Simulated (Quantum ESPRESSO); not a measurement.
WN2:

```
W N
1.0
     2.91641    0.00000    0.00000
    -1.45821    2.52569    0.00000
     0.00000    0.00000    3.90111
W N
1 2
Direct
  0.66667 0.33333 0.50000
  0.00000 0.00000 0.18175
  0.00000 0.00000 0.81825
```

The cell comes from a database or a generator and needn't be the stable form of this composition.

| Item | Value |
| --- | --- |
| Program | Quantum ESPRESSO 7.5 |
| Task | phonons |
| Functional | PBE |
| Potentials or basis | SSSP 1.3 efficiency PBE |
| Cutoff | 816 eV |
| Density cutoff | 6531 eV |
| k mesh | 6 × 6 × 4, shifted |
| Occupations | fermi-dirac, width 0.05 eV |
| Spin | no spin polarisation |
| Mixing beta | 0.5 |
| Most SCF iterations | 120 |
| SCF threshold | 6e-10 Ry |

The atoms were relaxed first, and the response was taken there.

```
CELL_PARAMETERS angstrom
2.91641 0.00000 0.00000
-1.45821 2.52569 0.00000
0.00000 0.00000 3.90111
ATOMIC_POSITIONS crystal
W 0.66667 0.33333 0.50000
N 0.00000 0.00000 0.18098
N 0.00000 0.00000 0.81902
```

The first run showed a gap, so the response started from a second, tighter run with fixed occupations.

Question: Which optical modes does the crystal have at the zone centre, and which show in infrared and Raman spectra?

Answer: The optical modes are E' + E'' + A''2 + A'1. Infrared active: E' + A''2. Raman active: E' + E'' + A'1.

Optical modes at Γ, degenerate ones joined, polar ones without the macroscopic field:
| cm⁻¹ | components | symmetry | active in | IR intensity, summed ((D/Å)²/amu) |
| --- | --- | --- | --- | --- |
| 555 | 2 | E' | IR and Raman | 0.53 |
| 631 | 2 | E'' | Raman | 0.00 |
| 738 | 1 | A''2 | IR | 0.15 |
| 1072 | 1 | A'1 | Raman | 0.00 |

Born effective charge tensors (e):
atom 1, W
```
 0.54  0.00  0.00
 0.00  0.54  0.00
 0.00  0.00 -0.38
```
atom 2, N
```
-0.25  0.00  0.00
 0.00 -0.25  0.00
 0.00  0.00  0.21
```
atom 3, N
```
-0.25  0.00  0.00
 0.00 -0.25  0.00
 0.00  0.00  0.21
```

Caveat: the mesh is thin for the dielectric tensor, Born charges and intensities, which usually come out too large; the cell is more than 3 GPa from zero pressure, which shifts response properties.

Cost: the PBE phonon run behind this took 11 min of wall time on one thread of Intel Xeon Platinum 8259CL (Skylake/Cascade Lake). The host was shared, so the time is rough.
